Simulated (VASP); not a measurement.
ScGa3, 4 atoms in the cell. The structure is cubic, space group Pm-3m (No. 221). The conventional cell has a = 4.095 Å, b = 4.095 Å, c = 4.095 Å, α = 90.00°, β = 90.00°, γ = 90.00°. Ga (site symmetry 4/mmm) is surrounded by 8 Ga at 2.90 Å and 4 Sc at 2.90 Å. Sc (site symmetry m-3m) has 12 Ga at 2.90 Å as nearest neighbours. 

| Property | Result |
| --- | --- |
| Program | VASP 6.6.1 |
| Task | relaxation of cell and atoms |
| Functional | PBE |
| Dispersion | D3 |
| Potentials or basis | VASP PAW PBE potentials, release 64 (Ga_d, Sc_sv) |
| Cutoff | 600 eV |
| k mesh | 7 × 7 × 7 |
| Occupations | fermi-dirac, width 0.05 eV |
| Spin | no spin polarisation |
| Further INCAR settings | ALGO = Normal; EDIFF = 1e-06; IBRION = 2; EDIFFG = -0.005; NSW = 40; ISIF = 3 |

Potentials or basis: VASP PAW PBE potentials, release 64 (Ga_d, Sc_sv).

Launch:

```sh
$ cat potpaw_PBE.64/Ga_d/POTCAR potpaw_PBE.64/Sc_sv/POTCAR > POTCAR
$ mpirun -np 1 vasp_std > vasp.out
```

Hardware: 1 thread of Intel(R) Xeon(R) Platinum 8488C (Sapphire Rapids), with other jobs on the host.

Problem. How long does it take, and how much memory?

Solution. Wall time 2.6 min on 1 thread of Intel(R) Xeon(R) Platinum 8488C (Sapphire Rapids) (shared host), peak memory 0.24 GiB. Counts: scf iterations 48, k points 20, ion steps 8.
